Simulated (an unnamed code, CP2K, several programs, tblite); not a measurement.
Energy against volume for an 8-atom cell of Cu₃NbTe₄ (P-43m) from a materials database, at fixed shape and fractional coordinates, computed by several methods (PBE and r2SCAN, where shown, with plane waves in the unnamed code); the cell shown is that of r2SCAN. With free coordinates or axes held, a curve is too stiff, and on another method's shape its minimum isn't the method's own volume. It is cubic, P-43m (No. 215); conventional cell a = 5.964 Å, 26.52 Å³ an atom. Nb has 4 Te at 2.65 Å; Cu has 4 Te at 2.61 Å; Te has 3 Cu at 2.61 Å and 1 Nb at 2.65 Å. The values are computed, spin-unpolarised, and not measurements. Energies count from each curve's lowest point; fits are third-order Birch-Murnaghan.

```cif
data_structure
_symmetry_space_group_name_H-M 'P-43m'
_symmetry_Int_Tables_number 215
_cell_length_a 5.9639
_cell_length_b 5.9639
_cell_length_c 5.9639
_cell_angle_alpha 90.000
_cell_angle_beta 90.000
_cell_angle_gamma 90.000
_cell_volume 212.12
loop_
_atom_site_label
_atom_site_type_symbol
_atom_site_symmetry_multiplicity
_atom_site_Wyckoff_symbol
_atom_site_fract_x
_atom_site_fract_y
_atom_site_fract_z
_atom_site_occupancy
Nb1 Nb 1 a 0.00000 0.00000 0.00000 1
Cu1 Cu 3 d 0.00000 0.00000 0.50000 1
Te1 Te 4 e 0.74347 0.74347 0.25653 1
```

**Question.** PBE/DZVP (CP2K), on the shape of the cell shown, gives

| V (Å³/atom) | E (meV/atom) |
| --- | --- |
| 23.334 | 176.34 |
| 24.924 | 61.59 |
| 26.515 | 7.97 |
| 28.106 | 0.00 |
| 29.697 | 25.68 |

What equilibrium volume and bulk modulus follow?

**Answer.** V₀ = 27.63 Å³ an atom and B₀ = 64 GPa.

GFN1-xTB (tblite), on the shape of the cell shown, as a cluster of 64 atoms at the zone centre:
```csv
V (Å³/atom),E (meV/atom)
23.334,97.93
24.924,17.64
26.515,0.00
28.106,24.84
29.697,79.11
```
V₀ = 26.28 Å³ an atom and B₀ = 74 GPa.

**Question.** r2SCAN, on the shape of its own relaxed cell, gives
```csv
V (Å³/atom),E (meV/atom)
24.924,22.70
25.720,5.30
26.515,0.00
27.311,4.98
28.106,18.61
```
What equilibrium volume and bulk modulus follow?

**Answer.** V₀ = 26.51 Å³ an atom and B₀ = 69 GPa.

light PBE (260 eV, its own mesh), on the shape of the cell shown:
```csv
V (Å³/atom),E (meV/atom)
24.394,115.72
25.455,34.88
26.515,26.79
27.576,0.00
28.637,57.18
29.697,71.69
```
The points scatter about a smooth fit, as a low cutoff and a light mesh can make them, so no fit is quoted.

PBE, on the shape of its own relaxed cell:
```tsv
V (Å³/atom)	E (meV/atom)
25.508	21.06
26.322	4.86
27.136	0.00
27.950	4.72
28.764	17.51
```
V₀ = 27.12 Å³ an atom and B₀ = 63 GPa.

Wall time of the runs, where recorded: PBE single point in the unnamed code (11 runs, 8 atoms), 1.2 to 8.3 s each on 2 threads; r2SCAN single point in the unnamed code (5 runs, 8 atoms), 15 to 16 s each on 2 threads. They ran on Arm Neoverse V2. The times give a sense of scale, and aren't a controlled comparison. The hosts were shared, and the unnamed code was a development build.
